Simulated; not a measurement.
Input and command of a calculation (plane waves; scalar-relativistic PAW potentials unless the input names others):

```yaml
crystal:
  lattice:
    - [0.0, 3.5245778758, 3.5245778758]
    - [3.5245778758, 0.0, 3.5245778758]
    - [3.5245778758, 3.5245778758, 0.0]
  atoms:
    - { symbol: Hf, position: [0.5, 0.5, 0.5] }
    - { symbol: Hf, position: [0.75, 0.75, 0.75] }
    - { symbol: Cr, position: [0.125, 0.125, 0.125] }
    - { symbol: Cr, position: [0.625, 0.125, 0.125] }
    - { symbol: Cr, position: [0.125, 0.625, 0.125] }
    - { symbol: Cr, position: [0.125, 0.125, 0.625] }
basis:
  ecutwfc: 420
kpoints:
  mp_grid: { grid: [10, 10, 10] }
hamiltonian:
  xc: pbe
scf:
  occupations: { method: fixed }
  max_iter: 75
output:
  forces: true
  eigenvalues: true
  stress: true
relax:
  adjacent_minimum: "off"
  f_tol: 0.01
  max_steps: 80
  cell: { stress_tol: 0.05 }
```

```bash
dft run input.yaml --threads 1 --pin off --max-ram 2560MiB --backend cpu --events-out ev --progress --plain --runs-dir out
```

Abridged log:
```
Basis set: ecut = 420 eV, 1687 PW (Γ), exchange–correlation on 72×72×72 points (8 copies of the dense FFT grid, shifted against one another)
Bands: 65, of which v1, the nominal top of the filled ones, is band 54 counted from 1 (53 counted from 0)
Symmetry: 48 space group operations
k-points: 47 of 1000
SCF iter   1: F=—  HF=-44954.051095 eV  |F-HF|=—  |Δ(HF+E_count)|=         —  Δρ=9.88e-3  dr2=1.02e-1  ethr=1.77e-3  ⟨swp⟩=3.2  Hψ=7928  notcnv=0  defer=272
SCF iter   2: F=—  HF=-44954.048155 eV  |F-HF|=—  |Δ(HF+E_count)|=   2.94e-3  Δρ=9.02e-3  dr2=9.49e-2  ethr=9.46e-5  ⟨swp⟩=2.0  Hψ=4279  notcnv=0  defer=410
SCF iter   3: F=—  HF=-44954.037926 eV  |F-HF|=—  |Δ(HF+E_count)|=   1.02e-2  Δρ=2.06e-3  dr2=3.22e-3  ethr=8.79e-5  ⟨swp⟩=2.0  Hψ=3605  notcnv=0  defer=416
SCF iter   4: F=—  HF=-44954.037122 eV  |F-HF|=—  |Δ(HF+E_count)|=   8.04e-4  Δρ=6.76e-4  dr2=4.59e-4  ethr=2.98e-6  ⟨swp⟩=2.0  Hψ=5294  notcnv=0  defer=422
SCF iter   5: F=—  HF=-44954.036897 eV  |F-HF|=—  |Δ(HF+E_count)|=   2.24e-4  Δρ=3.75e-4  dr2=1.21e-4  ethr=4.25e-7  ⟨swp⟩=2.4  Hψ=4707  notcnv=0  defer=206
SCF iter   6: F=—  HF=-44954.036904 eV  |F-HF|=—  |Δ(HF+E_count)|=   6.40e-6  Δρ=6.08e-5  dr2=3.17e-6  ethr=1.12e-7  ⟨swp⟩=2.0  Hψ=4260  notcnv=0  defer=206
SCF iter   7: F=—  HF=-44954.036903 eV  |F-HF|=—  |Δ(HF+E_count)|=   7.28e-7  Δρ=2.36e-5  dr2=2.69e-7  ethr=2.93e-9  ⟨swp⟩=3.0  Hψ=6023  notcnv=0  defer=206
SCF iter   8: F=—  HF=-44954.036903 eV  |F-HF|=—  |Δ(HF+E_count)|=   1.85e-7  Δρ=1.26e-5  dr2=1.66e-7  ethr=9.26e-11  ⟨swp⟩=9.5  Hψ=13605  notcnv=0
   ...
SCF iter   6: F=-44954.067009 eV  HF=-44954.067009 eV  |F-HF|=6.04e-10  |Δ(HF+E_count)|=   1.28e-9  Δρ=1.13e-6  dr2=9.90e-10  ethr=1.28e-11  ⟨swp⟩=6.1  Hψ=12937  notcnv=0
SCF 4 converged in 6 iterations: F = -44954.067009 eV  dr2 = 9.90e-10
relax step   4: F+E_penalty+E_count = -44954.06700907 eV  Δ(F+E_penalty+E_count) = -2.364e-5 eV  max|allowed force component| = 3.489e-17 eV/Å  Δτ_max = 0.0000 Å  P = -0.001 GPa  Ω = 89.694 Å³  energy of the carried Pulay correction = -9.494e-4 eV  (6 SCF iters, dr2 threshold 1.38e-8 eV, accepted)
Initial wavefunctions: pseudopotential atomic-orbital guess (no wavefunctions were taken with the density)
SCF iter   1: F=—  HF=-44954.067606 eV  |F-HF|=—  |Δ(HF+E_count)|=         —  Δρ=4.68e-4  dr2=4.23e-6  ethr=3.80e-8  ⟨swp⟩=3.1  Hψ=15381  notcnv=1  defer=301
SCF iter   2: F=—  HF=-44954.067887 eV  |F-HF|=—  |Δ(HF+E_count)|=   2.82e-4  Δρ=2.38e-4  dr2=1.31e-6  ethr=3.92e-9  ⟨swp⟩=2.0  Hψ=3837  notcnv=0  defer=254
SCF iter   3: F=—  HF=-44954.067976 eV  |F-HF|=—  |Δ(HF+E_count)|=   8.89e-5  Δρ=6.34e-5  dr2=7.92e-7  ethr=1.21e-9  ⟨swp⟩=2.0  Hψ=4488  notcnv=0  defer=255
SCF iter   4: F=—  HF=-44954.067982 eV  |F-HF|=—  |Δ(HF+E_count)|=   5.26e-6  Δρ=2.13e-5  dr2=1.65e-7  ethr=7.33e-10  ⟨swp⟩=2.0  Hψ=4257  notcnv=0  defer=254
SCF iter   5: F=—  HF=-44954.067982 eV  |F-HF|=—  |Δ(HF+E_count)|=   4.63e-7  Δρ=2.26e-6  dr2=1.89e-9  ethr=1.53e-10  ⟨swp⟩=2.0  Hψ=3501  notcnv=0  defer=255
SCF iter   6: F=—  HF=-44954.067982 eV  |F-HF|=—  |Δ(HF+E_count)|=   6.17e-9  Δρ=4.71e-7  dr2=6.20e-11  ethr=1.75e-12  ⟨swp⟩=2.0  Hψ=5221  notcnv=0  defer=255
SCF iter   7: F=-44954.067982 eV  HF=-44954.067982 eV  |F-HF|=2.18e-11  |Δ(HF+E_count)|=  1.67e-10  Δρ=1.02e-7  dr2=4.52e-12  ethr=1.00e-12  ⟨swp⟩=9.1  Hψ=12782  notcnv=0
SCF 5 converged in 7 iterations: F = -44954.067982 eV  dr2 = 4.52e-12
SCF converged after 7 iterations
Free energy (F): -44954.067982 eV
Harris-Foulkes:  -44954.067982 eV  (|F-HF|=2.18e-11)
Internal energy: -44954.067982 eV  (E = F + TS)
E sigma→0 (E₀):  -44954.067982 eV
Fermi energy:    20.255884 eV
--- Forces (eV/Å), atoms counted from 1 ---
  atom   1  Hf     0.00000000     0.00000000     0.00000000
  atom   2  Hf     0.00000000     0.00000000     0.00000000
  atom   3  Cr     0.00000000     0.00000000     0.00000000
  atom   4  Cr     0.00000000     0.00000000     0.00000000
  atom   5  Cr     0.00000000     0.00000000     0.00000000
  atom   6  Cr     0.00000000     0.00000000     0.00000000
--- Stress (GPa, compression-positive) ---
        0.010617       0.000000       0.000000
        0.000000       0.010617       0.000000
        0.000000       0.000000       0.010617
  P = ⅓ Tr σ = 0.0106 GPa (0.106 kbar)
--- Relaxed structure (4 steps of the walk, 4 accepted, 1 SCFs on fresh bases) ---
  F+E_penalty+E_count = -44954.06798198 eV   max|allowed force component| = 3.335e-17 eV/Å   (the final SCF, on the basis selected at the relaxed cell)
  cell:  # Å, volume = 89.6936 Å³
    - [0.0, 3.55285165, 3.55285165]
    - [3.55285165, 0.0, 3.55285165]
    - [3.55285165, 3.55285165, 0.0]
  atoms:
    - { symbol: Hf, position: [0.5, 0.5, 0.5] }
    - { symbol: Hf, position: [0.75, 0.75, 0.75] }
    - { symbol: Cr, position: [0.125, 0.125, 0.125] }
    - { symbol: Cr, position: [0.625, 0.125, 0.125] }
    - { symbol: Cr, position: [0.125, 0.625, 0.125] }
    - { symbol: Cr, position: [0.125, 0.125, 0.625] }
```

Task: What is wrong with this input?

Result: The fault is fixed occupations on a metal: they fill the same number of bands at every k-point, while the true filling differs from point to point (scf.occupations: {"method": "gaussian", "width": 0.1} → {"method": "fixed"}, the first being the value of the sound run). Setting it back cures it. The log, from which this was withheld above, says: «WARN: a fill by count may have filled part of one level: at k-index 15 the highest filled band, 20.083310 eV, and the lowest empty band, 20.083310 eV, stand 3.553e-15 eV apart, within the solve's uncertainty, 7.746e-6 eV. If they are one level, whatever splits it, however little, can move the result. A smearing (`scf.occupations.method` with a `width`) well over the split that the run's distortions make …» The run converged all the same, with an energy at zero smearing 42.20 meV/atom above the reference's, a relaxed volume of 14.95 Å³/atom, pressure 0.01 GPa, largest force 0.000 eV/Å, no gap on the mesh, so convergence alone doesn't show that an input is right. A reference run from the same start on usual settings converged, and the end of its own relaxation has a relaxed volume of 14.87 Å³/atom, pressure -0.04 GPa, largest force 0.000 eV/Å, no gap on the mesh.

The run took 91 s on 1 thread of Arm Neoverse V2, with other jobs on the host, peak memory 0.51 GiB.